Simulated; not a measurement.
AgI (started from an entry of an open crystallographic database), relaxed with r2SCAN in a plane-wave code. Space group F-43m (No. 216), cubic; conventional cell a = 6.577 Å, 35.57 Å³ an atom. Ag has 4 I at 2.85 Å; I has 4 Ag at 2.85 Å.

The axes x, y and z are those of this cell:
```
CELL_PARAMETERS angstrom
0.00000 3.28863 3.28863
3.28863 0.00000 3.28863
3.28863 3.28863 0.00000
ATOMIC_POSITIONS crystal
Ag 0.00000 0.00000 0.00000
I 0.25000 0.25000 0.25000
```

Unstrained: With PBE the gap is 1.341 eV and direct, at Γ. The r2SCAN gap is direct at Γ: 1.823 eV. HSE06 gives a direct gap of 2.506 eV at Γ. Meshes: PBE 6×6×6, r2SCAN 6×6×6, HSE06 4×4×4. Strains are changes of length per length. After each strain the atoms were relaxed again with r2SCAN in this cell and within any symmetry left, so distortions that break it or need a larger cell weren't tested; points keep the names that they have in the unstrained zone. No spin polarisation and no zero-point or thermal motion.

Problem. Apply uniaxial -3.03 % along y, other directions held. How far does the gap move, against the unstrained cell?

Solution. PBE: the gap goes from 1.341 to 1.306 eV (-0.034 eV); with r2SCAN the top three valence levels at Γ, degenerate before, become 1+2 from the top over 51 meV. r2SCAN: the gap goes from 1.823 to 1.789 eV (-0.034 eV). HSE06: the gap goes from 2.506 to 2.466 eV (-0.041 eV). The r2SCAN energy rises by 3.4 meV an atom.

Problem. Estimate what isotropic +3.73 % on every length does to the gap.

Solution. PBE: the gap goes from 1.341 to 1.354 eV (+0.013 eV). r2SCAN: the gap goes from 1.823 to 1.836 eV (+0.014 eV). HSE06: the gap goes from 2.506 to 2.528 eV (+0.022 eV). The r2SCAN energy rises by 34.7 meV an atom.

Problem. Estimate what uniaxial +3.71 % along z, other directions held does to the gap.

Solution. PBE: the gap goes from 1.341 to 1.323 eV (-0.018 eV); with r2SCAN the top three valence levels at Γ, degenerate before, become 2+1 from the top over 65 meV. r2SCAN: the gap goes from 1.823 to 1.805 eV (-0.018 eV). HSE06: the gap goes from 2.506 to 2.491 eV (-0.015 eV). The r2SCAN energy rises by 4.8 meV an atom.

Problem. Apply biaxial +3.0 % in x and y, z held. How far does the gap move, against the unstrained cell?

Solution. PBE: the gap goes from 1.341 to 1.318 eV (-0.023 eV); with r2SCAN the top three valence levels at Γ, degenerate before, become 1+2 from the top over 44 meV. r2SCAN: the gap goes from 1.823 to 1.799 eV (-0.023 eV). HSE06: the gap goes from 2.506 to 2.487 eV (-0.019 eV). The r2SCAN energy rises by 11.1 meV an atom.

Spin-orbit coupling is left out, which matters wherever the heavy atoms make up the band edges.

The meshes of the hybrids are coarse, so their gaps aren't converged to the digits shown.

The splittings at Γ are without spin-orbit coupling, which is tenths of an eV in such compounds, regroups them and changes the shifts of the gap.

Wall time of the runs with 2 atoms in the input: PBE single point (5 runs), 1 to 1.6 s each; r2SCAN single point (5 runs), 2.2 to 3.6 s each; HSE06 single point (5 runs), 16 to 19 s each. They ran on 4 threads of Arm Neoverse V2. Launch command: `dft run input.yaml --threads 4 --pin off --max-ram 4608MiB --backend cpu --events-out ev --progress --plain --runs-dir out`. This isn't a like-for-like benchmark. The hosts were shared with other jobs. The program was a development build.
